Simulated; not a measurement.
## Sr3AlO4F: ⁸⁷Sr nuclear quadrupole resonance

Cell: a computed structure from the Materials Project (it need not be an observed phase), taken as it stands.

Space group I4/mcm (No. 140); a = 6.8358, c = 11.2626 Å.

```csv
site,Wyckoff,site symmetry,x,y,z
Sr1,8h,m.2m,0.8313,0.3313,0.5000
Sr5,4a,422,0.0000,0.0000,0.2500
Al,4b,-42m,0.0000,0.5000,0.2500
O,16l,..m,0.8578,0.3578,0.1481
F,4c,4/m..,0.0000,0.0000,0.5000
```

One atom of each set is listed; the run and its k-mesh use a cell of 18 atoms with edges of 7.42, 7.42, 7.42 Å.

All values are calculated (DFT, PBE, plane waves and PAW, scalar-relativistic, 420 eV cutoff, Γ-centred 4×4×4 k-points, Fermi–Dirac smearing 0.02 eV), not measured.

⁸⁷Sr: I = 9/2, Q = 305.0 mb (year-2017 value). Static lattice, zero field.

Sites with a gradient: Sr1 (4 atoms; 6 O at 2.47–2.71 Å, 2 F at 2.54 Å); Sr5 (2 atoms; 2 F at 2.82 Å, 8 O at 2.87 Å).

Question: The simulated spectrum has lines at 0.942, 1.47, 1.88, 2.82, 2.94, 3.77, 4.41, 5.88 MHz. Sort them into the sets that belong together, and say which site each set most likely comes from.

Answer: For I = 9/2 and η = 0 the lines are |C_Q|/24 times 1, 2, 3 and 4; η shifts the lowest up most. Sr1: 0.942, 1.88, 2.82, 3.77 MHz (|C_Q| = 22.6 MHz, η = 0.01). Sr5: 1.47, 2.94, 4.41, 5.88 MHz (|C_Q| = 35.3 MHz, η = 0.00).

The sites follow from the calculation. An axis of threefold or higher order runs through Sr5, so V_zz lies along it and η is zero. Like point charges on the first shell alone (each adding as 1/d³) would put Sr1 above Sr5: the covalent part of each bond and the atoms beyond the first shell count as well.

Without spin–orbit coupling (the program notes it for Sr) the gradients can shift by some per cent, and by up to a factor of two, as the program warns.

The run behind this (18 atoms in its input) needed 34 s of wall time on one thread of Arm Neoverse V1. Command: `dft run input.yaml --threads 1 --pin off --max-ram 2560MiB --backend cpu --events-out ev --progress --plain --runs-dir out`. The host was shared, so the time is rough. The program was a development build.
